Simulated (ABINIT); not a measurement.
Crystal: B2W.

```
W B
1.0
     3.02000    0.00000    0.00000
    -1.51000    2.61540    0.00000
     0.00000    0.00000    3.05000
W B
1 2
Direct
  0.00000 0.00000 0.00000
  0.66667 0.33333 0.50000
  0.33333 0.66667 0.50000
```

| Quantity | Value |
| --- | --- |
| Program | ABINIT 10.8.3 (patched build) |
| Task | relaxation of cell and atoms |
| Functional | LDA |
| Potentials or basis | JTH PAW LDA v2.0 |
| Cutoff | 435 eV |
| k mesh | 10 × 10 × 9 |
| Occupations | fermi-dirac, width 0.05 eV |
| Spin | no spin polarisation |

At the start: pressure 22.9 GPa; volume 8.03 Å³/atom.

How do energy, volume and symmetry change on relaxing?

Over 8 steps the energy falls by 54.6 meV/atom and the volume is 8.52 Å³/atom (+6.2 %); space group P6/mmm (No. 191, to 0.05 Å).

Step by step:
```csv
step,energy change (eV),largest force (eV/Å),pressure (GPa),volume (Å³)
1,0.0000,0.0000,22.90,24.09
2,-0.1127,0.0000,-4.32,25.82
3,-0.1280,0.0000,-1.26,25.60
4,-0.1517,0.0000,1.74,25.42
5,0.0047,0.0000,12.65,25.00
6,-0.1634,0.0000,1.02,25.51
7,-0.1636,0.0000,0.45,25.54
8,-0.1637,0.0000,0.03,25.57
```

Final structure:
```
CELL_PARAMETERS angstrom
2.99558 0.00000 0.00000
-1.49779 2.59425 0.00000
0.00000 0.00000 3.29096
ATOMIC_POSITIONS crystal
W 0.00000 0.00000 0.00000
B 0.66667 0.33333 0.50000
B 0.33333 0.66667 0.50000
```

Caveat: the atomic spheres overlap.

Time and hardware: the LDA cell relaxation behind this (3 atoms in its input) took 1.9 min of wall time on one thread of Arm Neoverse V1. Launch command: `abinit run.abi > log 2>&1`. The host was shared with other jobs.
